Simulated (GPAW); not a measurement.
Crystal: Sr3SnO.

```xyz
5
Lattice="5.1200 0.0000 0.0000 0.0000 5.1200 0.0000 0.0000 0.0000 5.1200" Properties=species:S:1:pos:R:3 pbc="T T T"
Sn    0.0000    0.0000    0.0000
Sr    2.5600    2.5600    0.0000
Sr    2.5600    0.0000    2.5600
Sr    0.0000    2.5600    2.5600
O     2.5600    2.5600    2.5600
```

Base run:

| Item | Value |
| --- | --- |
| Program | GPAW 26.7.0 |
| Functional | AM05 |
| Potentials or basis | PAW data sets generated in the run's folder for this functional |
| Cutoff | 800 eV |
| Basis | pw |
| k mesh | 4 × 4 × 4 |
| Occupations | fermi-dirac, width 0.05 eV |
| Spin | spin-orbit coupling, no magnetisation |

Its results: pressure -0.1 GPa.

Problem. The run is repeated on the same cell with these changes: functional from AM05 to WC. What comes out?

Solution. Pressure -0.6 GPa.

Caveats: spin-orbit coupling was added after a scalar SCF, so levels and gaps hold it while energy, forces, pressure and moments don't.

Wall-clock times with 5 atoms in the input: AM05 band structure, 3.4 min on one thread of AMD EPYC 9R14 (Zen 4); WC band structure, 3.4 min on one thread of Intel Xeon 6975P-C (Granite Rapids). This isn't a like-for-like benchmark. The hosts were shared with other jobs, which can slow a run.
